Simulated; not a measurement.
## Equilibrium volume of Hf by functional

```cif
data_structure
_symmetry_space_group_name_H-M 'P6_3/mmc'
_symmetry_Int_Tables_number 194
_cell_length_a 3.1967
_cell_length_b 3.1967
_cell_length_c 5.0578
_cell_angle_alpha 90.000
_cell_angle_beta 90.000
_cell_angle_gamma 120.000
_cell_volume 44.76
loop_
_atom_site_label
_atom_site_type_symbol
_atom_site_symmetry_multiplicity
_atom_site_Wyckoff_symbol
_atom_site_fract_x
_atom_site_fract_y
_atom_site_fract_z
_atom_site_occupancy
Hf1 Hf 2 c 0.33333 0.66667 0.25000 1
```

The runs use the primitive cell with vectors (3.197, 0.000, 0.000), (-1.598, 2.768, 0.000), (0.000, 0.000, 5.058) Å, to which the k mesh refers.

The cell is COD entry 9008501, as deposited and not checked against the literature; nothing was relaxed.

Spin–orbit coupling is left out, though it moves levels of the heavy atoms by tenths of an eV or more.

All-electron LAPW, scalar-relativistic.

Settings: a Γ-centred 13×13×7 k mesh, Fermi–Dirac smearing of 0.05 eV, basis error target 0.5 meV/atom, no spin polarisation.

With PBE, a Birch–Murnaghan fit over five volumes gives V0 = 22.55 Å³/atom, B0 = 107.6 GPa and B0′ = 3.43. At the listed cell (22.38 Å³/atom) the functionals give these pressures:

```csv
functional,P (GPa)
PBE,0.80
LDA,-7.59
PBEsol,-3.70
r²SCAN,-0.13
```

(1) Taking the stiffness at this cell, B = B0 + B0′P = 110.3 GPa, to hold for all functionals, estimate each one's zero-pressure volume for this shape.

(2) A second LDA run at V/V(cell) = 0.96 gives -3.46 GPa. Use both LDA points to improve its estimate.

(3) A second r²SCAN run at V/V(cell) = 0.96 gives 4.70 GPa. Use both r²SCAN points to improve its estimate.

Answers

(1) Murnaghan's form from the cell, V0 = V (1 − B0′P/B)^(−1/B0′), gives LDA 21.04, PBEsol 21.68, r²SCAN 22.35 Å³/atom, against 22.55 for PBE; in length, LDA -2.3 %, PBEsol -1.3 %, r²SCAN -0.3 % from PBE. Each functional's own stiffness differs, by 20 to 30 % at times, and the shifts of volume are uncertain by as much.

(2) The mean modulus over that step is −ΔP/Δln V = 101 GPa. A Murnaghan curve with the same B0′ through both points has B0 = 120 GPa and V0 = 20.84 Å³/atom, which replaces the first estimate of 21.04.

(3) The mean modulus over that step is −ΔP/Δln V = 118 GPa. A Murnaghan curve with the same B0′ through both points has B0 = 110 GPa and V0 = 22.35 Å³/atom, which confirms the first estimate of 22.35.

Time and hardware: 14 timed runs behind this (inputs of 2 atoms) needed 41 to 58 s of wall time each (median 48 s), on one thread of Arm Neoverse V1 (where recorded). Launch command of the longest: `dft run input.yaml --threads 1 --pin off --max-ram 3072MiB --backend cpu --events-out ev --progress --plain --runs-dir out`. Some hosts were shared with other jobs. The program was a development build.
